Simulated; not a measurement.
Consider a crystal of ZnS₂ in space group P4/mmm (No. 123), with Zn on 1b; S on 2f.

These are results of an electronic-structure code, DFT PBE, scalar-relativistic, plane waves, PAW, not measurements. Cutoff 420 eV, Γ-centred mesh, Gaussian smearing, no spin polarisation.

The zero of energy is the elements' standard structures at the same level; no fitted shifts are applied.

Task: Which cell and coordinates does it relax to?

Result:

Space group P4/mmm (No. 123). a = 3.901 Å, b = 3.901 Å, c = 3.610 Å, α = 90.00°, β = 90.00°, γ = 90.00°
| atom | site | symmetry | x | y | z |
| --- | --- | --- | --- | --- | --- |
| Zn | 1b | 4/mmm | 0.0000 | 0.0000 | 0.5000 |
| S | 2f | mmm. | 0.0000 | 0.5000 | 0.0000 |

Zn has 8 S at 2.66 Å; S is surrounded by 4 Zn at 2.66 Å and 4 S at 2.76 Å. Another local minimum with the same sites may exist.

Task: Where does its energy lie, and is it a metal?

Result: The energy over the elements is +0.21 eV/atom and the gap on the 12×12×14 mesh of the 3-atom cell is 0 eV (a metal). The separate elements lie lower, so it is unstable against them.

The last run used Gaussian smearing of 0.10 eV. The reference form of S is held partly by dispersion forces, which this level lacks. A structure relaxed within its symmetry needn't be a true minimum. Another cell of ZnS2 relaxed alike, in Pa-3 (a Materials Project cell), lies 0.58 eV/atom lower, so this cell isn't the stable form at this level.

Wall-clock times, where recorded: PBE single point (3 atoms), 2.1 s; PBE cell relaxation (4 runs, 3 to 12 atoms), 7.1 s to 2 min each. They ran on one thread of Intel Xeon Platinum 8259CL (Skylake/Cascade Lake). Launch command: `dft run input.yaml --threads 1 --pin off --max-ram 2560MiB --backend cpu --events-out ev --progress --plain --runs-dir out`. This isn't a like-for-like benchmark. The hosts were shared, and the program was a development build.
